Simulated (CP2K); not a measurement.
SiRu:

```
CELL_PARAMETERS angstrom
2.91612 0.00000 0.00000
0.00000 2.91612 0.00000
0.00000 0.00000 2.91612
ATOMIC_POSITIONS crystal
Ru 0.00000 0.00000 0.00000
Si 0.50000 0.50000 0.50000
```

The cell comes from a database or a generator and needn't be the stable form of this composition.

Program: CP2K 2026.2. Alike in all runs: potentials or basis POTENTIAL_UZH Ru GTH-PBE-q16, Si GTH-PBE-q4; TZVP-MOLOPT-PBE-GTH basis; no spin polarisation; cell as given; k mesh 9 × 9 × 9; smearing fermi-dirac 0.05 eV.

Task: Order these runs on this cell by their pressure, lowest first.
A. level r2SCAN; points a segment of the path (NPOINTS) 8; bands added on the path 6
B. level PW91
C. level OLYP

Result: C (0.5 GPa), A (2.2 GPa), B (8.3 GPa).

Caveats: the potentials were made for another functional, which shifts forces and pressure; the basis of atomic orbitals isn't converged, which shifts pressures, moduli and gaps.

Runs at the PBE level aren't shown here.

Wall-clock times with 2 atoms in the input: OLYP single point, 47 s; PW91 single point, 52 s; r2SCAN band structure, 1.7 min. They ran on one thread of Intel Xeon 6975P-C (Granite Rapids). Each time covers all that its run computed. The hosts were shared with other jobs, which can slow a run.
